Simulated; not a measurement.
## YRh: strain energy, fitted

YRh, Pm-3m, a = 3.383 Å. The structure is a COD entry; whether it is the stable form wasn't checked. The program: PBEsol, PAW, 420 eV, Γ-centred 16×16×16 mesh on 2 atoms, Gaussian smearing 0.10 eV; no spin polarisation. Series: biaxial strain in the a-b plane, c and atoms relaxed; x is the strain in per cent. y is the free energy over the unstrained cell, V0 = 19.365 Å³/atom.

```
x (%) y (meV/atom)
 -6.0         66.45
 -4.0         26.68
 -2.0             ?
  0.0          0.00
  2.0          6.37
  4.0         30.34
  6.0         73.23
```

Problem. Fit y = c2 x² + c3 x³ to the other rows, turn c2 into a modulus, and predict the missing energy.

Solution. Least squares on the rows shown. y = 1.9121 x² + 0.016624 x³. In eV per unit strain² c2 is 19.12; M is the biaxial modulus (E = M V0 ε²): 19.12 × 160.2 / (19.365) = 158 GPa. With a term in x⁴ added, the coefficient of x² becomes 1.644, 14 % less, which shows how far this figure hangs on the form. At x = -2.0 the fit asked for gives 7.52 meV/atom. The run gave 4.65 meV/atom, so the fit is 2.87 meV/atom too high, within twice the rms miss on the fitted rows (1.67 meV/atom).

Wall time of the runs with 2 atoms in the input, where recorded: PBEsol single point, 5.4 s; PBEsol cell relaxation (6 runs), 71 to 79 s each. They ran on one thread of Arm Neoverse V1. The times give a sense of scale, and aren't a controlled comparison. The hosts were shared with other jobs. The program was a development build.
